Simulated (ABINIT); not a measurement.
# GaP (P6_3mc) in ABINIT: a series of runs

The runs below take GaP through single point, with PBE.

Everything below comes from runs of ABINIT 10.8.3 (patched build). Logs are shortened: lines on timing, memory, paths and dates and some standing lists are left out, and cuts for length are marked. The log counts tension as positive stress, the text compression.

### Step 1. Starting point

It takes space group P6_3mc (No. 186, hexagonal). The conventional cell has a = 3.842 Å, b = 3.842 Å, c = 6.333 Å, α = 90.00°, β = 90.00°, γ = 120.00°. Ga (site symmetry 3m) is surrounded by 4 P at 2.36 to 2.37 Å. P (site symmetry 3m) has 4 Ga at 2.36 to 2.37 Å as nearest neighbours.

Measurements of this composition are mostly on another form, of space group No. 216.

### Step 2. Single point, PBE, spin-orbit coupling, no magnetisation

run.abi

```
# Pseudopotentials
pp_dirpath "./"
pseudos "Ga.upf, P.upf"

# Structure
acell 3*1.0
rprim
     7.2597965397     0.0000000000     0.0000000000
    -3.6298982698     6.2871682298     0.0000000000
     0.0000000000     0.0000000000    11.9675084254
ntypat 2
znucl 31 15
natom 4
typat 1 1 2 2
xcart
    -0.0000000002     2.2180174323     0.0003450815
     1.9208594425     1.1090087160     3.1668114465
    -0.0000000002     2.2180174323     2.3681717595
     1.9208594425     1.1090087160     5.5346381245 Angstrom

# Plane-wave basis
ecut 979.609905 eV

# k points
kptopt 1
ngkpt 6 6 3
nshiftk 1
shiftk 0.0 0.0 0.0

# Exchange and correlation
ixc 11

# Bands and occupations
nband 44
occopt 3
tsmear 0.05 eV

# Spin
nspinor 2
nspden 1
so_psp 2*1

# SCF cycle
nstep 100
tolvrs 1.0e-10

# Output
iomode 3
prtwf 0
prtden 0
prteig 0
prtebands 0
enunit 2
```

Potentials or basis: PseudoDojo NC FR PBE v0.4 standard.

On the command line:

```console
mpirun --bind-to none -np 4 abinit run.abi > log 2>&1
```

run.abo:

```text
.Version 10.8.3 of ABINIT
 Symmetries : space group P6_3 m c (#186); Bravais hP (primitive hexag.)
================================================================================
 Values of the parameters that define the memory need of the present run
     intxc =       0    ionmov =       0      iscf =       7    lmnmax =      14
     lnmax =      14     mgfft =      72  mpssoang =       5    mqgrid =    3233
     natom =       4  nloc_mem =       1    nspden =       1   nspinor =       2
    nsppol =       1      nsym =      12    n1xccc =    2501    ntypat =       2
    occopt =       3   xclevel =       2
       mpw =        5664          nfft =      115200          nkpt =          14
================================================================================
================================================================================

--------------------------------------------------------------------------------
------------- Echo of variables that govern the present computation ------------
--------------------------------------------------------------------------------
 -outvars: echo values of preprocessed input variables --------
            acell      1.0000000000E+00  1.0000000000E+00  1.0000000000E+00 Bohr
              amu      6.97230000E+01  3.09737620E+01
             ecut      3.60000000E+01 Hartree
           enunit           2
              ixc          11
         kptrlatt        6    0    0      0    6    0      0    0    3
          kptrlen      3.59025253E+01
            natom           4
            nband          44
            ngfft          40      40      72
             nkpt          14
          nspinor           2
            nstep         100
             nsym          12
           ntypat           2
           occopt           3
           prtden           0
        prtebands           0
           prteig           0
            prtwf           0
            rprim      7.2597965397E+00  0.0000000000E+00  0.0000000000E+00
                      -3.6298982698E+00  6.2871682298E+00  0.0000000000E+00
                       0.0000000000E+00  0.0000000000E+00  1.1967508425E+01
          spgroup         186
           tolvrs      1.00000000E-10
           tsmear      1.83746611E-03 Hartree
            typat      1  1  2  2
           xangst      6.5555253598E-10  2.2180174318E+00  3.4508364250E-04
                       1.9208594416E+00  1.1090087165E+00  3.1668114465E+00
                       6.5555253598E-10  2.2180174318E+00  2.3681717616E+00
                       1.9208594416E+00  1.1090087165E+00  5.5346381245E+00
            xcart      1.2388147541E-09  4.1914454886E+00  6.5211357486E-04
                       3.6298982711E+00  2.0957227454E+00  5.9844063263E+00
                       1.2388147541E-09  4.1914454886E+00  4.4751960486E+00
                       3.6298982711E+00  2.0957227454E+00  1.0458950261E+01
             xred      3.3333333367E-01  6.6666666700E-01  5.4490337645E-05
                       6.6666666700E-01  3.3333333367E-01  5.0005449034E-01
                       3.3333333367E-01  6.6666666700E-01  3.7394551059E-01
                       6.6666666700E-01  3.3333333367E-01  8.7394551059E-01
            znucl       31.00000   15.00000

================================================================================

 chkinp: Checking input parameters for consistency.

================================================================================
== DATASET  1 ==================================================================

--- !DatasetInfo
iteration_state: {dtset: 1, }
dimensions: {natom: 4, nkpt: 14, mband: 44, nsppol: 1, nspinor: 2, nspden: 1, mpw: 5664, }
cutoff_energies: {ecut:  36.0, pawecutdg:  -1.0, }
electrons: {nelect:   3.60000000E+01, charge:   0.00000000E+00, occopt:   3.00000000E+00, tsmear:   1.83746611E-03, }
meta: {optdriver: 0, ionmov: 0, optcell: 0, iscf: 7, paral_kgb: 0, }
...

 Exchange-correlation functional for the present dataset will be:
  GGA: Perdew-Burke-Ernzerhof functional - ixc=11
  J.P.Perdew, K.Burke, M.Ernzerhof, PRL 77, 3865 (1996)

 Real(R)+Recip(G) space primitive vectors, cartesian coordinates (Bohr,Bohr^-1):
 R(1)=  7.2597965  0.0000000  0.0000000  G(1)=  0.1377449  0.0795271  0.0000000
 R(2)= -3.6298983  6.2871682  0.0000000  G(2)=  0.0000000  0.1590541  0.0000000
 R(3)=  0.0000000  0.0000000 11.9675084  G(3)=  0.0000000  0.0000000  0.0835596
 Unit cell volume ucvol=  5.4623971E+02 bohr^3
[... 79 lines left out ...]
- [ -2.22538900E-28,   1.28482894E-28,  -1.19037506E-04, ]
- [  7.41796332E-29,  -4.28276312E-29,  -1.19037506E-04, ]
force_length_stats: {min:   1.19037506E-04, max:   1.19037506E-04, mean:   1.19037506E-04, }
...

 Integrated electronic density in atomic spheres:
 ------------------------------------------------
 Atom  Sphere_radius  Integrated_density
    1        2.00000         10.82882267
    2        2.00000         10.82882267
    3        2.00000          2.79333580
    4        2.00000          2.79333580
================================================================================

 ----iterations are completed or convergence reached----

 Mean square residual over all n,k,spin=   13.282E-07; max=  22.365E-05
 reduced coordinates (array xred) for    4 atoms
       0.333333333667      0.666666667002      0.000054490338
       0.666666667001      0.333333333669      0.500054490338
       0.333333333667      0.666666667002      0.373945510589
       0.666666667001      0.333333333669      0.873945510589
 rms dE/dt=  8.2249E-04; max dE/dt=  1.4302E-03; dE/dt below (all hartree)
    1      -0.000000000000     -0.000000000000     -0.001418993821
    2       0.000000000000      0.000000000000     -0.001418993821
    3       0.000000000000     -0.000000000000      0.001430170893
    4       0.000000000000      0.000000000000      0.001430170893

 cartesian coordinates (angstrom) at end:
    1      0.00000000065555     2.21801743182774     0.00034508364250
    2      1.92085944164445     1.10900871647226     3.16681144650000
    3      0.00000000065555     2.21801743182774     2.36817176164251
    4      1.92085944164445     1.10900871647226     5.53463812450000

 cartesian forces (hartree/bohr) at end:
    1      0.00000000000000     0.00000000000000     0.00011903750606
    2     -0.00000000000000    -0.00000000000000     0.00011903750606
    3     -0.00000000000000     0.00000000000000    -0.00011903750606
    4      0.00000000000000    -0.00000000000000    -0.00011903750606
 frms,max,avg= 6.8726336E-05 1.1903751E-04   0.000E+00  0.000E+00 -4.670E-07 h/b

 cartesian forces (eV/Angstrom) at end:
    1      0.00000000000000     0.00000000000000     0.00612115467307
    2     -0.00000000000000    -0.00000000000000     0.00612115467307
    3     -0.00000000000000     0.00000000000000    -0.00612115467307
    4      0.00000000000000    -0.00000000000000    -0.00612115467307
 frms,max,avg= 3.5340503E-03 6.1211547E-03   0.000E+00  0.000E+00 -2.401E-05 e/A
 length scales=  1.000000000000  1.000000000000  1.000000000000 bohr
              =  0.529177210544  0.529177210544  0.529177210544 angstroms
 Fermi (or HOMO) energy (hartree) =   0.18939   Average Vxc (hartree)=  -0.36103
 Eigenvalues (hartree) for nkpt=  14  k points:
 kpt#   1, nband= 44, wtk=  0.00926, kpt=  0.0000  0.0000  0.0000 (reduced coord)
  -0.38492   -0.38492   -0.38413   -0.38413   -0.38404   -0.38404   -0.38382   -0.38382
  -0.36897   -0.36897   -0.36851   -0.36851   -0.36699   -0.36699   -0.36655   -0.36655
  -0.36637   -0.36637   -0.36533   -0.36533   -0.29942   -0.29942   -0.22401   -0.22401
  -0.08425   -0.08425    0.11691    0.11691    0.11944    0.11944    0.15677    0.15677
   0.16318    0.16318    0.16484    0.16484    0.21394    0.21394    0.23121    0.23121
   0.29542    0.29542    0.30002    0.30003
      occupation numbers for kpt#   1
   1.00000    1.00000    1.00000    1.00000    1.00000    1.00000    1.00000    1.00000
   1.00000    1.00000    1.00000    1.00000    1.00000    1.00000    1.00000    1.00000
   1.00000    1.00000    1.00000    1.00000    1.00000    1.00000    1.00000    1.00000
   1.00000    1.00000    1.00000    1.00000    1.00000    1.00000    1.00000    1.00000
   1.00000    1.00000    1.00000    1.00000    0.00000    0.00000    0.00000    0.00000
   0.00000    0.00000    0.00000    0.00000
 prteigrs : prtvol=0 or 1, do not print more k-points.

 Fermi (or HOMO) energy (eV) =   5.15349   Average Vxc (eV)=  -9.82425
 Eigenvalues (   eV  ) for nkpt=  14  k points:
 kpt#   1, nband= 44, wtk=  0.00926, kpt=  0.0000  0.0000  0.0000 (reduced coord)
 -10.47409  -10.47409  -10.45281  -10.45281  -10.45039  -10.45039  -10.44440  -10.44440
 -10.04011  -10.04011  -10.02771  -10.02771   -9.98630   -9.98630   -9.97426   -9.97426
  -9.96933   -9.96933   -9.94111   -9.94111   -8.14766   -8.14766   -6.09571   -6.09571
  -2.29248   -2.29248    3.18135    3.18135    3.25020    3.25020    4.26587    4.26587
   4.44048    4.44048    4.48559    4.48559    5.82153    5.82153    6.29157    6.29157
   8.03881    8.03882    8.16407    8.16423
 prteigrs : prtvol=0 or 1, do not print more k-points.

--- !EnergyTerms
iteration_state     : {dtset: 1, }
comment             : Components of total free energy in Hartree
kinetic             :  1.30473523531225E+02
hartree             :  5.23219865486157E+01
xc                  : -4.60159908113184E+01
Ewald energy        : -9.63911332697045E+01
psp_core            :  4.31794527518267E+00
local_psp           : -1.37189389612351E+02
non_local_psp       : -7.43471825570787E+01
internal            : -1.66830240895430E+02
'-kT*entropy'       : -2.30558627017323E-09
total_energy        : -1.66830240897736E+02
total_energy_eV     : -4.53968212257834E+03
band_energy         : -7.91660065468415E+00
...

 Cartesian components of stress tensor (hartree/bohr^3)
  sigma(1 1)= -5.85976755E-05  sigma(3 2)=  0.00000000E+00
  sigma(2 2)= -5.85976758E-05  sigma(3 1)=  0.00000000E+00
  sigma(3 3)= -5.65420301E-05  sigma(2 1)= -6.23990645E-14

-Cartesian components of stress tensor (GPa)         [Pressure=  1.7038E+00 GPa]
- sigma(1 1)= -1.72400313E+00  sigma(3 2)=  0.00000000E+00
- sigma(2 2)= -1.72400314E+00  sigma(3 1)=  0.00000000E+00
- sigma(3 3)= -1.66352396E+00  sigma(2 1)= -1.83584386E-09

== END DATASET(S) ==============================================================
================================================================================

 -outvars: echo values of variables after computation  --------
            acell      1.0000000000E+00  1.0000000000E+00  1.0000000000E+00 Bohr
           etotal     -1.6683024090E+02
            fcart      3.7089816614E-28  4.7110394333E-28  1.1903750606E-04
                      -2.2253889969E-28 -5.5675920576E-28  1.1903750606E-04
                      -2.2253889969E-28  1.2848289364E-28 -1.1903750606E-04
                       7.4179633229E-29 -4.2827631213E-29 -1.1903750606E-04
            rprim      7.2597965397E+00  0.0000000000E+00  0.0000000000E+00
                      -3.6298982698E+00  6.2871682298E+00  0.0000000000E+00
                       0.0000000000E+00  0.0000000000E+00  1.1967508425E+01
           strten     -5.8597675511E-05 -5.8597675794E-05 -5.6542030086E-05
                       0.0000000000E+00  0.0000000000E+00 -6.2399064484E-14
           xangst      6.5555253598E-10  2.2180174318E+00  3.4508364250E-04
                       1.9208594416E+00  1.1090087165E+00  3.1668114465E+00
                       6.5555253598E-10  2.2180174318E+00  2.3681717616E+00
                       1.9208594416E+00  1.1090087165E+00  5.5346381245E+00
             xred      3.3333333367E-01  6.6666666700E-01  5.4490337645E-05
                       6.6666666700E-01  3.3333333367E-01  5.0005449034E-01
                       3.3333333367E-01  6.6666666700E-01  3.7394551059E-01
                       6.6666666700E-01  3.3333333367E-01  8.7394551059E-01
 Calculation completed.
```

It took 2.6 min on 4 MPI ranks of Arm Neoverse V1, shared host; peak memory 0.48 GiB.

Results:

```yaml
Free_energy: -4539.6821 eV
Pressure: 1.7 GPa
Largest_force: 0.006 eV/Å
Band_gap_on_the_k_mesh: 1.34 eV, direct
Valence_electrons_inside_the_program's_atomic_spheres: Ga 10.83; P 2.79
```

Forces on the atoms (eV/Å):
```
Ga   0.000  0.000  0.006
Ga   0.000  0.000  0.006
P    0.000  0.000 -0.006
P    0.000  0.000 -0.006
```

Levels at points of the mesh, in eV from the valence-band top:
| k point | band 33 | band 34 | band 35 | band 36 | band 37 | band 38 | band 39 | band 40 |
| --- | --- | --- | --- | --- | --- | --- | --- | --- |
| (0.00, 0.00, 0.00) | -0.05 | -0.05 | 0.00 | 0.00 | 1.34 | 1.34 | 1.81 | 1.81 |
| (0.50, 0.00, 0.00) | -2.50 | -2.50 | -1.24 | -1.24 | 1.50 | 1.50 | 2.84 | 2.84 |

Caveat: an odd mesh through Γ misses points on the zone boundary, where band edges often lie. Expect the measured gap to be larger: semilocal functionals such as PBE lack the derivative discontinuity.

### Step 3. Single point, PBE

run.abi: that of step 2 with these lines changed.

```diff
@@ -21,3 +21,3 @@
 # Plane-wave basis
-ecut 979.609905 eV
+ecut 40.0
 
@@ -33,10 +33,5 @@
 # Bands and occupations
-nband 44
+nband 22
 occopt 3
-tsmear 0.05 eV
-
-# Spin
-nspinor 2
-nspden 1
-so_psp 2*1
+tsmear 0.00183747
 
@@ -52,2 +47,2 @@
 prtebands 0
-enunit 2
+prtvol 2
```

Potentials or basis: PseudoDojo NC SR PBE v0.4.1 standard.

On the command line:

```console
mpirun --bind-to none -np 4 abinit run.abi > log 2>&1
```

Wall time 25 s (4 MPI ranks of Arm Neoverse V2, shared host); peak memory 0.4 GiB.

The run converged. Its results:

* Free energy: -4540.3600 eV
* Pressure: 2.6 GPa
* Largest force: 0.006 eV/Å
* Band gap on the k mesh: 1.36 eV, direct
* Valence electrons inside the program's atomic spheres: Ga 10.84; P 2.80

Forces in eV/Å, atoms in the order of the input:
```
Ga   0.000  0.000  0.006
Ga   0.000  0.000  0.006
P    0.000  0.000 -0.006
P    0.000  0.000 -0.006
```

Levels at points of the mesh, in eV from the valence-band top:
```csv
k point,band 14,band 15,band 16,band 17,band 18,band 19,band 20,band 21,band 22
"(0.00, 0.00, 0.00)",-1.24,-1.24,-0.18,0.00,0.00,1.36,1.83,3.65,3.65
"(0.50, 0.00, 0.00)",-5.68,-4.20,-2.75,-2.47,-1.21,1.52,2.87,3.80,4.63
```

Caveat: an odd mesh through Γ misses points on the zone boundary, where band edges often lie.
